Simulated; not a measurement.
A run on NaHF₂: DFT, PBE, norm-conserving pseudopotentials, the program's default files, scalar-relativistic.

Command: `dft run input.yaml --threads 1 --pin off --max-ram 3072MiB --backend cpu --events-out ev --progress --plain --runs-dir out`

```yaml
crystal:
  lattice:
    - [1.737, 1.0028574176, 4.5833333333]
    - [-1.737, 1.0028574176, 4.5833333333]
    - [0.0, -2.0057148352, 4.5833333333]
  atoms:
    - { symbol: Na, position: [0.0, 0.0, 0.0] }
    - { symbol: H, position: [0.5, 0.5, 0.5] }
    - { symbol: F, position: [0.4176, 0.4176, 0.4176] }
    - { symbol: F, position: [0.5824, 0.5824, 0.5824] }
kpoints:
  mp_grid: { grid: [7, 7, 7] }
scf:
  occupations: { method: fermi_dirac, width: 0.03 }
hamiltonian:
  xc: pbe
  pseudopotentials: { kind: nc }
output:
  forces: true
  stress: true
  eigenvalues: true
  efg: { contact_densities: true }
  populations: true
```

Problem. How does the run end?

Solution. It is refused before any iteration. The log ends:
```
Error: output.efg without hamiltonian.pseudopotentials.kind: paw|paw_fr|all_electron or hamiltonian.pseudopotentials.kind: all_electron — the all-electron EFG reconstruction needs the PAW one-centre densities; drop the efg request, or set kind: paw (paw_fr under spin-orbit coupling) (under a functional that reads the kinetic-energy density, kind: paw is refused in some combinations and carries risks of its own in the rest: see hamiltonian.xc for the refusals and hamiltonian.pseudopotentials.kind for the risks, both in the input reference; kind: paw is refused beside gw.static_remainder)
```

Timing: the run behind this (4 atoms in its input) lasted 0.02 s of wall time on one thread of Arm Neoverse V1. The host was shared, so the time is rough. The program was a development build.
